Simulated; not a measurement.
SrC₂ (I4/mmm) from a database of computed structures, relaxed with r2SCAN, was run under altered settings. All numbers are computed, without spin polarisation but where a row says otherwise.

```yaml
crystal:
  lattice:
    - [-2.05048, 2.05048, 3.40293]
    - [2.05048, -2.05048, 3.40293]
    - [2.05048, 2.05048, -3.40293]
  atoms:
    - { symbol: Sr, position: [0.00000, 0.00000, 0.00000] }
    - { symbol: C, position: [0.40796, 0.40796, 0.00000] }
    - { symbol: C, position: [0.59204, 0.59204, 0.00000] }
```

The base run's other keys:
```yaml
kpoints:
  mp_grid: { grid: [6, 6, 6] }
hamiltonian:
  xc: r2scan
scf:
  occupations: { method: fixed }
  n_extra_bands: 4
```

It takes 6 iterations with 1461 plane waves at 500 eV and 30 k points, and leaves a mean stress of -0.01 GPa. The gap over this mesh is 2.025 eV. It ran on 4 threads of Arm Neoverse V2 (shared host).

Outcomes, with energy and stress as changes against the base:

| setting | outcome | ΔF (meV/atom) | Δ mean stress (GPa) | gap on the mesh (eV) | iterations | wall time |
| --- | --- | --- | --- | --- | --- | --- |
| scf.mixing.beta: 0.05 | converged | 0.0 | 0.00 | 2.025 | 7 | 1.4 s |
| scf.occupations: fermi_dirac 0.2 | converged | -0.1 | 0.00 | 2.026 | 6 | 1.3 s |
| scf.mixing.preconditioner: none | converged | 0.0 | 0.00 | 2.025 | 6 | 1.3 s |
| kpoints.mp_grid.grid: [8, 8, 1] | converged, warned | +15.8 | +0.44 | 2.232 | 6 | 1.2 s |
| hamiltonian.dispersion: d4 | converged | -50 | -0.44 | 2.025 | 6 | 1.3 s |
| scf.n_extra_bands: 1 | converged | 0.0 | 0.00 | 2.025 | 6 | 1.2 s |
| kpoints.mp_grid.grid: [4, 4, 4] | converged | +0.1 | 0.00 | 2.025 | 6 | 0.91 s |
| kpoints.mp_grid.shift: [0.5, 0.5, 0.5] | converged | 0.0 | 0.00 | 2.252 | 6 | 1.2 s |
| basis.ecutwfc: 200 | converged, warned | +1046 | +1.39 | 1.846 | 6 | 0.55 s |
| scf.occupations: tetrahedron | converged, warned | 0.0 | – | 2.025 | 6 | 1.3 s |
| basis.xc_grid: 3 | converged | 0.0 | 0.00 | 2.025 | 6 | 1.1 s |
| basis.ecutrho_ratio: 2 | converged, warned | -0.6 | +0.04 | 2.024 | 6 | 1.6 s |

A dash marks a value that wasn't obtained or can't be compared. Stress is positive in compression. Its mean hides that meshes of lower symmetry stress the axes unequally. The base took 1.3 s.

- kpoints.mp_grid.grid: [8, 8, 1]. The free energy moves by +15.8 meV an atom, the mean stress by +0.44 GPa (single components by up to 3.4) and the gap on the mesh by +0.207 eV (to 2.232). The mesh breaks the crystal's symmetry, so the stress, and any force that symmetry no longer fixes, lose it too. The gap changes mostly because other points are sampled; a mesh that misses a band edge overestimates it. The mesh is too coarse. Warned: symmetry narrowed by mesh.
- hamiltonian.dispersion: d4. The free energy moves by -50 meV an atom, the mean stress by -0.44 GPa and the gap on the mesh by 0.000 eV (to 2.025). D4, pair terms with charge-dependent coefficients and a three-body term, adds to energy, forces and stress after the SCF and leaves the bands alone.
- kpoints.mp_grid.shift: [0.5, 0.5, 0.5]. The free energy moves by 0.0 meV an atom, the mean stress by 0.00 GPa and the gap on the mesh by +0.227 eV (to 2.252). The gap changes mostly because other points are sampled; a mesh that misses a band edge overestimates it.
- basis.ecutwfc: 200. 371 plane waves in place of 1461. The free energy moves by +1046 meV an atom, the mean stress by +1.39 GPa (single components by up to 3.2) and the gap on the mesh by -0.179 eV (to 1.846). The basis is too small: these are errors of the cutoff. Warned: cutoff below recommended.
- scf.occupations: tetrahedron. Energy, stress and gap stay within 1 meV an atom, 0.1 GPa and 0.005 eV of the base. Warned: band table not solved further, tetrahedron derivatives may miss energy slope.
- basis.ecutrho_ratio: 2. Energy, stress and gap stay within 1 meV an atom, 0.1 GPa and 0.005 eV of the base. The result hardly depends on this setting here. Warned: cutoff below recommended.

Within 1 meV an atom, 0.1 GPa and 0.005 eV of the base stay: scf.mixing.beta: 0.05; scf.occupations: fermi_dirac 0.2; scf.mixing.preconditioner: none; scf.n_extra_bands: 1; kpoints.mp_grid.grid: [4, 4, 4]; scf.occupations: tetrahedron; basis.xc_grid: 3; basis.ecutrho_ratio: 2.

Spin-orbit coupling is left out.
